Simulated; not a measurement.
## Choice of functional: ThP

```xyz
2
Lattice="0.0000 2.9135 2.9135 2.9135 0.0000 2.9135 2.9135 2.9135 0.0000" Properties=species:S:1:pos:R:3 pbc="T T T"
Th    0.0000    0.0000    0.0000
P     2.9135    2.9135    2.9135
```

Atoms are numbered in the order listed.

The cell is COD entry 2300553, as deposited and not checked against the literature; nothing was relaxed.

Spin–orbit coupling is left out, though it moves levels of the heavy atoms by tenths of an eV or more.

One fixed cell is solved with several functionals by PAW (frozen-core files), scalar-relativistically. A positive pressure means that the functional wants a larger cell.

The PAW files were made with PBE; their cores are remade for each functional.

Settings: a Γ-centred 12×12×12 k mesh, Fermi–Dirac smearing of 0.03 eV, cutoff 420 eV, no spin polarisation.

Cutoffs: PBE 420 eV, LDA 420 eV, PBEsol 420 eV, r²SCAN 500 eV.

**Question.** One of the runs gave P (GPa) = 2.56, lowest level at Γ above −25 eV, from the valence-band top or, without a gap, the Fermi level (eV) = -18.14. Which setting was it?
A. PBEsol
B. PBE
C. r²SCAN
D. LDA

**Answer.** C. The full set:
```json
{"setting": "PBE", "P (GPa)": "1.75", "lowest level at Γ above −25 eV, from the valence-band top or, without a gap, the Fermi level (eV)": "-17.26"}
{"setting": "LDA", "P (GPa)": "-3.21", "lowest level at Γ above −25 eV, from the valence-band top or, without a gap, the Fermi level (eV)": "-17.25"}
{"setting": "PBEsol", "P (GPa)": "-1.59", "lowest level at Γ above −25 eV, from the valence-band top or, without a gap, the Fermi level (eV)": "-17.21"}
{"setting": "r²SCAN", "P (GPa)": "2.56", "lowest level at Γ above −25 eV, from the valence-band top or, without a gap, the Fermi level (eV)": "-18.14"}
```

Cost: 4 timed runs behind this (inputs of 2 atoms) took 3.7 to 22 s of wall time each, on one thread of Intel Xeon Platinum 8488C (Sapphire Rapids), where recorded. Some hosts were shared, and the program was a development build.
